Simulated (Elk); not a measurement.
SmP under changes of volume

One of the cells (24.366 Å³/atom); the others are scaled copies at fixed shape and fractional positions:

```xyz
2
Lattice="0.0000 2.8991 2.8991 2.8991 0.0000 2.8991 2.8991 2.8991 0.0000" Properties=species:S:1:pos:R:3 pbc="T T T"
Sm    0.0000    0.0000    0.0000
P     2.8991    2.8991    2.8991
```

* Program: Elk 11.2.3 (patched build)
* Functional: PBE
* Potentials or basis: APW+lo converged
* rgkmax: 10
* k mesh: 8 × 8 × 8
* Occupations: fermi-dirac, width 0.05 eV
* Spin: collinear spin, ferromagnetic start
* Seed fields in the spheres: [5.0, 0.0] a.u.

| volume (Å³/atom) | energy over the lowest point (meV/atom) | moment (μB per cell) |
| --- | --- | --- |
| 22.455 | 53.14 | 5.15 |
| 22.932 | 67.34 | 5.15 |
| 23.410 | 42.20 | 5.14 |
| 24.366 | 23.37 | 5.14 |
| 24.843 | ? | ? |
| 25.321 | 0.00 | 5.16 |

Task: What does the run at 24.843 Å³/atom give?

Result: Energy over the lowest point 20.15 meV/atom; moment 5.14 μB per cell.

The energies don't lie on one smooth curve, so no fit is given. The run at 22.932 Å³/atom lies farthest off, from a change of basis, grid or state.

Energies are extrapolated to zero smearing.

Caveats: no other magnetic states were tried; the magnetic or orbital state may not be the lowest; without U or exact exchange the f levels are misplaced, which can close gaps and shift moments and volumes; some core charge leaks from the spheres.

Time and hardware: 6 timed runs behind this (PBE equation of state; inputs of 2 atoms) needed 2.6 to 3 min of wall time each (median 2.6 min), on 4 threads of Arm Neoverse N1. Launch command: `OMP_NUM_THREADS=4 elk`. The hosts were shared with other jobs.
